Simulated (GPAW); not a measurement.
Runs of GPAW 26.7.0 on Ge. The structure is tetragonal, space group I4_1/amd (No. 141). Conventional cell: a = 5.149 Å, b = 5.149 Å, c = 2.795 Å, α = 90.00°, β = 90.00°, γ = 90.00°. Ge (site symmetry -4m2) has 6 Ge at 2.67 to 2.79 Å as nearest neighbours. This isn't the form of Ge at room conditions, which is diamond.

```csv
task,level,potentials or basis,spin,cell,optimizer,fmax,max steps,band path,band points,gap on the mesh (eV),pressure (GPa)
relaxation of cell and atoms,WC,"PAW data sets generated in the run's folder for this functional, pw",off,relaxed,FIRE,0.01 eV/Å,100,-,-,none,0.0
band structure,PBE,"PAW data sets generated in the run's folder for this functional, pw",off,as given,-,-,-,"GXMGZPNZ1M,XP",100,-,2.9
band structure,PW91,"PAW data sets generated in the run's folder for this functional, pw","SOC, no magnetisation",as given,-,-,-,"GXMGZPNZ1M,XP",60,-,(a)
relaxation of cell and atoms,PBEsol+D3(BJ),"PAW data sets generated in the run's folder for this functional, pw",off,relaxed to 1 GPa,BFGS,0.05 eV/Å,40,-,-,none,0.7
```

Alike in all rows: k mesh 8 × 8 × 8; cutoff (eV) 600; smearing fermi-dirac 0.05 eV.

Problem. Estimate the missing entries.

Solution. (a) 3.2.

Caveats: the real-space grid changes only in steps as the cell moves (some runs); spin-orbit coupling was added after a scalar SCF, so levels and gaps hold it while energy, forces, pressure and moments don't (some runs); this program's spin-orbit splittings come out too wide for heavy elements (some runs); pairwise dispersion overbinds metals, which lowers pressure and volume (some runs).

A k mesh can miss the band edges, and rows without SOC leave out spin-orbit coupling on Ge.

A gap of «none» marks a metal or a gap under the smearing width.

Wall times with 2 atoms in the input: PW91 band structure, 33 s; PBE band structure, 44 s; PBEsol+D3(BJ) cell relaxation, 93 s; WC cell relaxation, 5.5 min. They ran on one thread of Intel Xeon Platinum 8259CL (Skylake/Cascade Lake). This isn't a like-for-like benchmark. The hosts were shared with other jobs.
